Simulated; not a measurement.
# MgO (Fm-3m): notebook

The runs below take MgO through electron localisation function, electrostatic potential, single point, relaxation of cell and atoms, with PBEsol+D3(BJ), rPW86-PBE+D4, PBEsol, HSE03.

Program: an electronic-structure code. These are calculated values, not measurements. Logs are shortened: lines on timing, memory, paths and dates and some standing lists are left out, and cuts for length are marked.

**The experiment to reproduce.**

From “Electronic structure of alkaline earth and post-transition metal oxides”, 2009, arxiv:0908.1581, for a bulk crystal of MgO: band gap 7.83 eV.

The runs below are set against these values where they give the same quantity.

### Step 1. The crystal as given

Symmetry: Fm-3m, No. 225, cubic system. Conventional cell: a = 4.194 Å, b = 4.194 Å, c = 4.194 Å, α = 90.00°, β = 90.00°, γ = 90.00°. Mg (site symmetry m-3m) is surrounded by 6 O at 2.10 Å. O (site symmetry m-3m) has 6 Mg at 2.10 Å as nearest neighbours.

The cell is a database's computed one.

### Step 2. Electron localisation function, PBEsol+D3(BJ), non-collinear spin, ferromagnetic start

Input file input.yaml:

```yaml
crystal:
  lattice:
    - [0.0, 2.0970013927, 2.0970013927]
    - [2.0970013927, 0.0, 2.0970013927]
    - [2.0970013927, 2.0970013927, 0.0]
  atoms:
    - { symbol: Mg, position: [0.0, 0.0, 0.0], spin: 0.501, spin_axis: [0.289, 0.289, 0.289] }
    - { symbol: O, position: [0.5, 0.5, 0.5] }
hamiltonian:
  xc: pbesol
  pseudopotentials: { kind: paw, accuracy: standard, xc_functional: pbe }
  dispersion: d3bj
magnetization:
  noncollinear: true
  spin_orbit: false
kpoints:
  mp_grid: { grid: [11, 11, 11] }
scf:
  occupations: { method: gaussian, width: 0.05 }
output:
  forces: true
  stress: true
  eigenvalues: true
  write_density: true
  write_potential: true
  elf: true
  volumetric_format: npy
```

Potentials or basis: SSSP efficiency PAW.

On the command line:

```sh
dft run input.yaml --threads 1 --pin off --max-ram 2560MiB --backend cpu --events-out ev --progress --plain --runs-dir out
```

The program printed:

```text
Warning: RAYON_NUM_THREADS=1 ignored (pool sized by the plan → 1); use --threads N
Engine: dft, x86_64-unknown-linux-gnu
Pseudopotentials: kind: paw
Pseudopotential: Mg, paw, valence charge 2, recommended cutoff 408.170794 eV (normal), Mg.paw
Pseudopotential: O, paw, valence charge 6, recommended cutoff 680.284656 eV (normal), O.paw
Functional definition: PBEsol
  exchange = pbesol_x
  correlation = pbesol_c
this run first makes a single point of its starting geometry on two collinear spin channels, or without spin where it has no moments, for its own SCFs to start from. `scf.lower_state_search: off` leaves that single point out
Crystal: 2 atoms, lattice volume = 18.443 Å³
Basis set: ecut = 680.284656 eV, 725 PW (Γ), exchange–correlation on 80×80×80 points (8 copies of the dense FFT grid, shifted against one another)
Bands: 9, of which v1, the nominal top of the filled ones, is band 4 counted from 1 (3 counted from 0)
Symmetry: 48 space group operations
Space group: Fm-3m (ITA 225), of the structure as read, at distance tolerance 2.6e-5 Å
Magnetic group: BNS 225.116 (UNI 1618), of the structure as read, at distance tolerance 2.6e-5 Å
k-points: 56 of 1331
Non-local potential: Mg, projectors of the file, l = 0: 2, l = 1: 2
Non-local potential: O, projectors of the file, l = 0: 2, l = 1: 2
PAW form: compensated (Kresse and Joubert's): semilocal exchange-correlation on the pseudo side sees the compensation charge
PAW frozen core: Mg, regenerated for the run's functional, and the local potential with it (the file was generated under x = pbe(κ = 0.804, μ = 0.2195149727645171), c = pbe(β = 0.06672455060314922))
PAW frozen core: O, regenerated for the run's functional, and the local potential with it (the file was generated under x = pbe(κ = 0.804, μ = 0.2195149727645171), c = pbe(β = 0.06672455060314922))
PAW one-centre angular grid: Mg, 110 points (default); XC on 64 Gauss nodes
PAW one-centre angular grid: O, 110 points (default); XC on 64 Gauss nodes
Initial density: superposition of atomic densities (chi_scale 0.1, normalization cell, long waves kept (reshape's long-wave potential 0.00 eV rms))
Starting moments: Σ|m| = 0.501 μB on 1 of 2 sites
Initial wavefunctions: pseudopotential atomic-orbital guess
Functional: x = pbesol(κ = 0.804, μ = 0.12345679012345678), c = pbesol(β = 0.046)
SCF iter   1: F=—  HF=-1010.552404 eV  |F-HF|=—  |Δ(HF+E_count)|=         —  Δρ=5.72e-2 (↑5.10e-2 ↓5.72e-2)  dr2=2.19e0  dr2_m=3.37e-2  M=0.000 μB ∫|m|=0.070 μB  β_m=0.30  ethr=3.10e-3  ⟨swp⟩=6.5  Hψ=7840  notcnv=0
preconditioner: auto → none  [insulator: Δε(μ)=5.616 eV  Ē_g=20.951 eV  σ=0.050 eV  W_gap=1.00  n_scr=0 (ndim 8)  ℏωp=24.5 eV  f_vac=0.000  D(μ)=0.00/eV (n_scr^D=0)  ε∞_Penn≈2.4]
SCF iter   2: F=—  HF=-1009.951128 eV  |F-HF|=—  |Δ(HF+E_count)|=   6.01e-1  Δρ=2.03e-2 (↑2.03e-2 ↓2.01e-2)  dr2=1.54e-1  dr2_m=1.61e-2  M=0.000 μB ∫|m|=0.064 μB  β_m=0.30  ethr=3.10e-3  ⟨swp⟩=2.1  Hψ=2792  notcnv=0  defer=110
SCF iter   3: F=—  HF=-1009.946755 eV  |F-HF|=—  |Δ(HF+E_count)|=   4.37e-3  Δρ=1.46e-2 (↑1.46e-2 ↓1.41e-2)  dr2=5.07e-2  dr2_m=7.56e-3  M=0.000 μB ∫|m|=0.053 μB  β_m=0.30  ethr=1.93e-3  ⟨swp⟩=1.0  Hψ=896  notcnv=0  defer=112
SCF iter   4: F=—  HF=-1009.952968 eV  |F-HF|=—  |Δ(HF+E_count)|=   6.21e-3  Δρ=4.57e-3 (↑4.48e-3 ↓4.57e-3)  dr2=1.77e-4  dr2_m=3.32e-3  M=0.000 μB ∫|m|=0.042 μB  β_m=0.30  ethr=6.34e-4  ⟨swp⟩=2.0  Hψ=1349  notcnv=0  defer=112
SCF iter   5: F=—  HF=-1009.957928 eV  |F-HF|=—  |Δ(HF+E_count)|=   4.96e-3  Δρ=3.22e-3 (↑3.16e-3 ↓3.22e-3)  dr2=4.87e-5  dr2_m=1.67e-3  M=0.000 μB ∫|m|=0.033 μB  β_m=0.30  ethr=2.21e-6  ⟨swp⟩=2.9  Hψ=1464  notcnv=0  defer=112
[... 24 lines left out ...]
SCF 2 converged in 2 iterations: F = -1009.963662 eV  dr2 = 1.36e-10
SCF converged after 2 iterations
Stability not checked: this state was not tested for a lower state beside it, because this non-collinear magnet's GGA is evaluated by the locally collinear projection, under which the energy is not smooth in the magnetisation (locally_collinear_gga; see scf.lower_state_search)
Magnetization: |M| = 0.0000 μB,  M = (+0.0000, +0.0000, +0.0000) μB
Absolute magnetization: 0.0000 μB (∫|m|, with the PAW one-centre terms)
Moment direction: held on its axis by an average over the rotations of spin about it
  site 0: m = (+0.0000, +0.0000, +0.0000) μB, |m| = 0.0000 μB  (R = 0.87 Å)
  site 1: m = (-0.0000, -0.0000, -0.0000) μB, |m| = 0.0000 μB  (R = 0.87 Å)
Free energy (F): -1009.963662 eV
Harris-Foulkes:  -1009.963662 eV  (|F-HF|=1.18e-10)
Internal energy: -1009.963662 eV  (E = F + TS)
E sigma→0 (E₀):  -1009.963662 eV
Fermi energy:    8.012022 eV
--- Per-component energies (eV) ---
  E_band       = 0.904946
  E_kinetic    = 244.282658
  E_local      = -445.574450  (includes V_loc(G=0)·N_el)
  E_nonlocal   = 78.315272
  E_hartree    = 136.954250
  E_xc         = -125.423838
  E_vxc        = -145.920634  (∫ρ·V_xc dr)
  E_paw        = -538.326680  (= ΣΔE_a)
  E_vpaw       = -4.106170  (= ΣTr[D̂ρ^β])
  E_aug_tail   = 0.000022  (compensation charges beyond the density's cutoff)
  E_ewald      = -359.730084
  E_disp       = -0.505697  (pairwise vdW)
  E_core_change = 0.044885  (= ΣΔE_core)
  E_smearing   = -0.000000  (= −TS)
  E_closure    = 0.000000  (closes the sum)
  Σ components = -1009.963662   (vs F -1009.963662, Δ=0.00e0)
--- Forces (eV/Å), atoms counted from 1 ---
  atom   1  Mg    -0.00000000    -0.00000000    -0.00000000
  atom   2  O     -0.00000000    -0.00000000     0.00000000
  max |Σ_I F_I| component: 2.36e-27 eV/Å
--- Stress (GPa, compression-positive) ---
       -2.367036      -0.000000      -0.000000
       -0.000000      -2.367036       0.000000
        0.000000       0.000000      -2.367036
  P = ⅓ Tr σ = -2.3670 GPa (-23.670 kbar)
--- Band table (eV; the first three rows and the last of 56) ---
  k-point 0: bands = ["-11.6613", "-11.6613", "5.6359", "5.6359", "5.6359", "5.6359", "5.6359", "5.6359", "10.3875", "10.3875", "21.2988", "21.2988", "21.2988", "21.2988", "21.2988", "21.2988"]
  k-point 1: bands = ["-11.5684", "-11.5684", "5.0730", "5.0730", "5.5773", "5.5773", "5.5773", "5.5773", "10.9231", "10.9231", "20.1967", "20.1967", "21.5042", "21.5042", "21.5042", "21.5042"]
  k-point 2: bands = ["-11.3084", "-11.3084", "3.8776", "3.8776", "5.4244", "5.4244", "5.4244", "5.4244", "11.9958", "11.9958", "18.7584", "18.7584", "21.9633", "21.9633", "21.9633", "21.9633"]
  k-point 55: bands = ["-9.9768", "-9.9768", "2.4449", "2.4449", "2.6630", "2.6630", "3.9613", "3.9613", "16.7773", "16.7773", "17.4777", "17.4777", "17.8237", "17.8237", "21.4258", "21.4258"]
```

It took 7.4 s on 1 thread of INTEL XEON PLATINUM 8581C at 2.10GHz (Emerald Rapids), shared host; peak memory 0.48 GiB.

Results:

```yaml
Free_energy: -1009.9637 eV
Pressure: -2.4 GPa
Band_gap_on_the_k_mesh: 4.75 eV, direct
Net_moment: 0.00 μB per cell
Absolute_moment: 0.00 μB per cell
```

Moments on the atoms (μB; x, y, z):
```
Mg  0.00 0.00 0.00
O   0.00 0.00 0.00
```

Caveat: odd divisions of the mesh miss points on the zone boundary, where band edges often lie, so the gap on the mesh can be too wide; the starting moments weren't kept. A hybrid or GW would open this gap; PBEsol tends to underestimate it.

### Step 3. Electrostatic potential, rPW86-PBE+D4 (cell strained at random at fixed volume)

Input file input.yaml:

```yaml
crystal:
  lattice:
    - [0.039696, 2.052838, 2.147408]
    - [2.128925, 0.062256, 2.124849]
    - [2.174974, 2.076328, 0.016206]
  atoms:
    - { symbol: Mg, position_ang: [0.0, 0.0, 0.0] }
    - { symbol: O, position_ang: [2.1717975, 2.095711, 2.1442315] }
hamiltonian:
  xc: { exchange: rpw86, correlation: pbe }
  pseudopotentials: { kind: paw, accuracy: standard }
  dispersion: d4
kpoints:
  mp_grid: { grid: [8, 9, 8] }
scf:
  occupations: { method: methfessel_paxton, width: 0.01 }
output:
  forces: true
  stress: true
  eigenvalues: true
basis:
  ecutwfc: "250 eV"
```

Potentials or basis: SSSP efficiency PAW.

On the command line:

```sh
dft run input.yaml --threads 1 --pin off --max-ram 2560MiB --backend cpu --events-out ev --progress --plain --runs-dir out
```

Run time: 1.4 s. Hardware: 1 thread of INTEL XEON PLATINUM 8581C at 2.10GHz (Emerald Rapids), shared host; peak memory 0.33 GiB.

The run converged, but some of its settings lie outside the range that counts as converged (typed here: basis.ecutwfc = 250 eV), so its numbers aren't taken as properties of the crystal.

What came out:

```
Free energy            : -1031.7884 eV
Pressure               : 1.4 GPa
Band gap on the k mesh : 3.90 eV, direct
```

Caveat: odd divisions of the mesh miss points on the zone boundary, where band edges often lie, so the gap on the mesh can be too wide; the pressure holds a Pulay correction of +228.1 GPa for the finite cutoff; the cutoff lies under the one recommended for these potentials.

(Part 1 of 2 ends here.)
